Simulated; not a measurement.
The calculation used DFT PBE, scalar-relativistic, plane waves, PAW, and for the lanthanide a 4f-in-core norm-conserving potential. Settings: cutoff 660 eV, Γ-centred meshes spaced at most about 0.3 Å⁻¹, and about 0.25 Å⁻¹ or finer for metals (2π included), Gaussian smearing. No spin polarisation.

Each guess is relaxed in cell and atoms at zero pressure, on a coarse mesh first where it starts far from rest and then on a converged one. The steps can't lower the symmetry of the start, but it can rise. Energies are static (0 K, no zero-point motion).

Two unrelaxed guesses for PrSi:

A.

```
Pr Si
1.0
     3.35919    0.00000    0.00000
     0.00000    3.35919    0.00000
     0.00000    0.00000    3.35919
Pr Si
1 1
Cartesian
  1.6796 1.6796 1.6796
  0.0000 0.0000 0.0000
```

B.

```
Pr Si
1.0
     0.00000    2.86621    2.86621
     2.86621    0.00000    2.86621
     2.86621    2.86621    0.00000
Pr Si
1 1
Direct
  0.00000 0.00000 0.00000
  0.50000 0.50000 0.50000
```

Question: Do they relax into the same structure? If not, which is lower?

Answer: No. B ends lower, by 76 meV/atom. A: Pm-3m at 19.0 Å³/atom → Pm-3m (caesium chloride type) at 25.0 Å³/atom; B: Fm-3m at 23.5 Å³/atom → Fm-3m (rock salt type) at 28.0 Å³/atom. Counting Si atoms around Pr (those within 1.25 times the shortest such distance or 1.15 times the sum of covalent radii, 1.27 where that leaves under three), the end of A has Pr 8 and the end of B has Pr 6. End of A. Conventional cell: a = 3.683 Å. Pr is surrounded by 8 Si at 3.19 Å and 6 Pr at 3.68 Å; Si is surrounded by 8 Pr at 3.19 Å and 6 Si at 3.68 Å. End of B. Conventional cell: a = 6.073 Å. Pr has 6 Si at 3.04 Å; around Si lie 6 Pr at 3.04 Å.

Ends held by symmetry can be saddle points. Neither end is the lowest form computed: that has the FeB type, space group Pnma (No. 62), is reached from a Materials Project cell and lies 0.33 eV/atom below the better end. Some candidate types were left out of the draw beforehand, so a known form may be missing.

The lanthanide is trivalent by construction, without f bands, f moments or other valences.
